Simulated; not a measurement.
InOF2:

```
In F O
1.0
     3.15960   -2.60722    0.00000
     3.15960    2.60722    0.00000
    -0.55453    0.00000    3.92885
In F O
1 2 1
Cartesian
  3.1596 -2.5768 0.0000
  3.8960 -0.9584 3.4408
  1.8686 -0.9584 0.4881
  2.8823 1.8394 1.9644
```

The cell comes from a database or a generator and needn't be the stable form of this composition.

- Program: an electronic-structure code
- Task: single point
- Functional: PBE
- Potentials or basis: built-in PAW
- Cutoff: 420 eV (not typed: the program's choice for these potentials)
- k mesh: 7 × 7 × 7
- Occupations: fermi-dirac, width 0.05 eV
- Spin: no spin polarisation

On this cell: pressure -1.3 GPa; largest force 0.403 eV/Å; band gap on the k mesh none (metal or under the smearing width).

The same run follows on a disturbed copy (atoms moved at random, drawn with an rms of 0.05 Å):

```
CELL_PARAMETERS angstrom
3.15960 -2.60722 0.00000
3.15960 2.60722 0.00000
-0.55453 0.00000 3.92885
ATOMIC_POSITIONS crystal
In 0.98959 0.00805 0.00015
F 0.87039 0.52448 0.87264
F 0.48232 0.13492 0.13109
O 0.14234 0.85295 0.49734
```

Q: What changes?

A: The energy (extrapolated to zero smearing) moves by +5.4 meV/atom; pressure -1.9 GPa; largest force 0.567 eV/Å; band gap on the k mesh none (metal or under the smearing width).

Forces on the atoms (eV/Å):
```
In   0.300 -0.004 -0.077
F   -0.454 -0.338  0.034
F    0.093 -0.107 -0.109
O    0.061  0.449  0.152
```

Stress tensor (GPa, compression positive):
```
-0.44  0.26  0.93
 0.26 -1.77 -0.07
 0.93 -0.07 -3.52
```

Caveats: an odd number of electrons without spin polarisation forces a metal; a magnetic or distorted state may lie lower.

Cost: of two timed runs behind this (PBE single point; inputs of 4 atoms), the shorter took 11 s of wall time and the longer 14 s, on 2 threads of Arm Neoverse V1. Launch command: `dft run input.yaml --threads 2 --pin off --max-ram 5120MiB --backend cpu --events-out ev --progress --plain --runs-dir out`. The hosts were shared, and the program was a development build.
